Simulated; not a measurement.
**Perturbing KPH2O4**

Base: a refined structure from the COD, ions relaxed with PBE at fixed cell.

```
CELL_PARAMETERS angstrom
0.00000 5.26500 3.45000
5.22000 0.00000 3.45000
5.22000 5.26500 0.00000
ATOMIC_POSITIONS crystal
K 0.48797 0.48797 0.51203
K 0.73797 0.73797 0.76203
H 0.09162 0.64623 0.28222
H 0.64623 0.09162 0.97993
H 0.96778 0.27007 0.15838
H 0.27007 0.96778 0.60377
P 0.00407 0.00407 0.99593
P 0.25407 0.25407 0.24593
O 0.94592 0.78556 0.28550
O 0.78556 0.94592 0.98302
O 0.96450 0.26698 0.30408
O 0.26698 0.96450 0.46444
O 0.96865 0.27599 0.96118
O 0.27599 0.96865 0.79418
O 0.28882 0.45582 0.28135
O 0.45582 0.28882 0.97401
```

Sites (sets of like atoms) are named by element and the number of their first atom in this list.

The numbers come from a DFT calculation (PBE, plane waves and PAW, scalar-relativistic, 420 eV cutoff, Γ-centred 4×4×4 k-points, Fermi–Dirac smearing 0.02 eV).

(1) Variant: x and y compressed by 1 %, ions at fixed fractional positions. What happens to the gradients (10²¹ V/m²)?

## Answers

(1) 

| site | atoms | V_zz base | η base | V_zz variant | η variant |
| --- | --- | --- | --- | --- | --- |
| K | 1, 2 | -0.96 | 0.63 | -0.87 | 0.73 |
| H | 3, 4, 5, 6 | 1.55 | 0.13 | 1.72 | 0.12 |
| P | 7, 8 | -3.30 | 0.51 | -3.30 | 0.57 |
| O9 | 9, 10, 11, 12 | 10.36 | 0.79 | 10.11 | 0.80 |
| O13 | 13, 14, 15, 16 | 8.46 | 0.33 | 8.09 | 0.34 |

The largest change of V_zz is on O13, from 8.46 to 8.09. In per cent, |V_zz| changes by -9 on K, +11 on H, 0 on P, -4 to -2 on O (all sites that start above 0.5).

For the variant: At this changed cell the PBE pressure is 5 GPa. The atoms aren't relaxed in the changed cell (largest force 0.5 eV/Å).

Time and hardware: of two timed runs behind this (inputs of 16 atoms), the shorter took 16 s of wall time and the longer 45 s, on one thread of Intel Xeon 6975P-C (Granite Rapids). Launch command: `dft run input.yaml --threads 1 --pin off --max-ram 2560MiB --backend cpu --events-out ev --progress --plain --runs-dir out`. The hosts were shared, so the times are rough. The program was a development build.
